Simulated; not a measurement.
## AgAu: the effect of functional

The system is AgAu.

```
CELL_PARAMETERS angstrom
2.97379 0.00000 0.00000
-1.48690 2.57538 0.00000
0.00000 0.00000 4.75871
ATOMIC_POSITIONS crystal
Au 0.66667 0.33333 0.00000
Ag 0.00000 0.00000 0.50000
```

The cell comes from a database or a generator and needn't be the stable form of this composition.

The cell isn't the ideal one: volume scaled by 1.04.

Alike in all runs:

```yaml
Program: an electronic-structure code
Task: single point
Potentials_or_basis: built-in PAW
k_mesh: 10 × 10 × 6
Occupations: fermi-dirac, width 0.05 eV
Spin: no spin polarisation
```

```csv
functional,cutoff,pressure (GPa)
LDA,420 eV (not typed: the program's choice for these potentials),-13.0
PBEsol,420 eV (not typed: the program's choice for these potentials),?
r2SCAN,500 eV (not typed: the program's choice for these potentials),-4.6
```

Question: What does the run with functional PBEsol give?

Answer: Pressure -8.8 GPa.

Caveats: the PAW data sets come from PBE, with cores solved anew for the run's functional, which leaves a small shift of forces and pressure.

Wall-clock times with 2 atoms in the input: LDA single point, 2.7 s; PBEsol single point, 4.1 s; r2SCAN single point, 9.5 s. They ran on one thread of Intel Xeon at 2.3 GHz. Each time covers all that its run computed. The hosts were shared, and the program was a development build.
